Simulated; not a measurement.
The following input was run with an electronic-structure code.

```yaml
crystal:
  lattice:
    - [1.9415765995, 1.1209697723, 7.16512474]
    - [-1.9415765995, 1.1209697723, 7.16512474]
    - [0.0, -2.2419395448, 7.16512474]
  atoms:
    - { symbol: Sr, position: [0.213881708, 0.213881708, 0.213881708] }
    - { symbol: Sr, position: [0.786118292, 0.786118292, 0.786118292] }
    - { symbol: "N", position: [0.5, 0.5, 0.5] }
    - { symbol: Cl, position: [0.0, 0.0, 0.0] }
basis:
  ecutwfc: 420
kpoints:
  mp_grid: { grid: [9, 9, 9] }
hamiltonian:
  xc: pbesol
scf:
  occupations: { method: gaussian, width: 0.02 }
output:
  forces: true
  stress: true
  eigenvalues: true
```

Launched with
```bash
dft run input.yaml --threads 1 --pin off --max-ram 1331MiB --backend cpu --events-out ev --progress --plain --runs-dir out
```

Method: DFT PBEsol, scalar-relativistic, plane waves, PAW.

From the run's log, abridged:

```
Pseudopotentials: kind: paw
Pseudopotential: Sr, paw, valence charge 10, recommended cutoff 420 eV (normal)
Pseudopotential: N, paw, valence charge 5, recommended cutoff 420 eV (normal)
Pseudopotential: Cl, paw, valence charge 7, recommended cutoff 420 eV (normal)
Functional definition: PBEsol
Crystal: 4 atoms, lattice volume = 93.567 Å³
Basis set: ecut = 420 eV, 1835 PW (Γ), FFT grids on a1−a3, a2−a3, a3, exchange–correlation on 54×54×108 points (8 copies of the dense FFT grid, shifted against one another)
Bands: 20, of which v1, the nominal top of the filled ones, is band 16 counted from 1 (15 counted from 0)
Symmetry: 12 space group operations
Space group: R-3m (ITA 166), of the structure as read, at distance tolerance 4.5e-5 Å
k-points: 85 of 729
Initial density: superposition of atomic densities (neutral atoms: chi_scale 0, normalization atom), corrected by the library's trained network
Initial wavefunctions: pseudopotential atomic-orbital guess
Functional: x = pbesol(κ = 0.804, μ = 0.12345679), c = pbesol(β = 0.046)
SCF iter   1: F=—  HF=-8428.336965 eV  |F-HF|=—  |Δ(HF+E_count)|=         —  Δρ=7.33e-3  dr2=6.17e-2  ethr=1.77e-3  ⟨swp⟩=11.4  Hψ=11563  notcnv=0
SCF iter   2: F=—  HF=-8428.327373 eV  |F-HF|=—  |Δ(HF+E_count)|=   9.59e-3  Δρ=2.71e-3  dr2=8.26e-3  ethr=1.93e-4  ⟨swp⟩=2.8  Hψ=3420  notcnv=0
SCF iter   3: F=—  HF=-8428.325992 eV  |F-HF|=—  |Δ(HF+E_count)|=   1.38e-3  Δρ=9.29e-4  dr2=1.01e-3  ethr=2.58e-5  ⟨swp⟩=2.2  Hψ=2647  notcnv=0
SCF iter   4: F=—  HF=-8428.325940 eV  |F-HF|=—  |Δ(HF+E_count)|=   5.27e-5  Δρ=2.89e-4  dr2=8.86e-5  ethr=3.15e-6  ⟨swp⟩=2.1  Hψ=2261  notcnv=0
SCF iter   5: F=—  HF=-8428.325973 eV  |F-HF|=—  |Δ(HF+E_count)|=   3.34e-5  Δρ=5.06e-5  dr2=3.21e-6  ethr=2.77e-7  ⟨swp⟩=2.5  Hψ=2601  notcnv=0
SCF iter   6: F=-8428.325975 eV  HF=-8428.325975 eV  |F-HF|=6.76e-8  |Δ(HF+E_count)|=   2.38e-6  Δρ=9.77e-6  dr2=9.50e-8  ethr=3.13e-10  ⟨swp⟩=6.0  Hψ=10407  notcnv=0
SCF 1 converged in 6 iterations: F = -8428.325975 eV  dr2 = 9.50e-8
SCF converged after 6 iterations
Free energy (F): -8428.325975 eV
Harris-Foulkes:  -8428.325975 eV  (|F-HF|=6.76e-8)
Internal energy: -8428.325975 eV  (E = F + TS)
E sigma→0 (E₀):  -8428.325975 eV
Fermi energy:    7.782194 eV
--- Per-component energies (eV) ---
  E_band       = -184.323738
  E_kinetic    = 788.296405
  E_local      = -1998.925183  (includes V_loc(G=0)·N_el)
  E_nonlocal   = 482.059152
  E_hartree    = 584.217912
  E_xc         = -512.315445
  E_vxc        = -525.077024  (∫ρ·V_xc dr)
  E_paw        = -6052.886652  (= ΣΔE_a)
  E_vpaw       = -99.112374  (= ΣTr[D̂ρ^β])
  E_aug_tail   = 0.000181  (compensation charges beyond the density's cutoff)
  E_ewald      = -1719.147572
  E_core_change = 0.375226  (= ΣΔE_core)
  E_smearing   =  0.000000  (= −TS)
--- Forces (eV/Å), atoms counted from 1 ---
  atom   1  Sr     0.00000000     0.00000000     3.77238850
  atom   2  Sr     0.00000000     0.00000000    -3.77238850
  atom   3  N      0.00000000     0.00000000     0.00000000
  atom   4  Cl     0.00000000     0.00000000     0.00000000
--- Stress (GPa, compression-positive) ---
        5.922334       0.000000       0.000000
        0.000000       5.922334       0.000000
        0.000000       0.000000       2.697278
  P = ⅓ Tr σ = 4.8473 GPa (48.473 kbar)
--- Band table (eV; the first three rows and the last of 85) ---
  k-point 0: bands = ["-27.3301", "-26.8918", "-10.2135", "-9.3010", "-9.3010", "-8.8263", "-8.8077", "-8.8077", "-7.6002", "-4.1593", "3.2523", "4.8164", "4.8164", "5.1987", "5.3749", "5.3749", "8.8805", "10.4512", "10.4512", "11.3367"]
  k-point 1: bands = ["-27.3134", "-26.8985", "-10.2193", "-9.4441", "-9.3496", "-8.8755", "-8.7865", "-8.7615", "-7.5563", "-4.0882", "3.3096", "4.7110", "4.8307", "5.2056", "5.3126", "5.4199", "9.3215", "9.9595", "10.6004", "11.5917"]
  k-point 2: bands = ["-27.2675", "-26.9190", "-10.2604", "-9.7163", "-9.4560", "-8.9697", "-8.7490", "-8.6948", "-7.4727", "-3.9315", "3.4130", "4.2253", "4.8011", "5.2401", "5.6074", "5.6750", "9.3614", "10.1306", "10.9881", "11.7427"]
  k-point 84: bands = ["-27.3132", "-26.8987", "-10.1922", "-9.4630", "-9.3497", "-8.8840", "-8.8136", "-8.7864", "-7.4857", "-4.1045", "3.3396", "4.7159", "4.9289", "4.9698", "5.2982", "5.3128", "9.8713", "10.6265", "10.7467", "11.1134"]
```

Self-consistency was reached.

Time and hardware: the PBEsol single point behind this (4 atoms in its input) took 28 s on one thread (processor not recorded). The program was a development build.
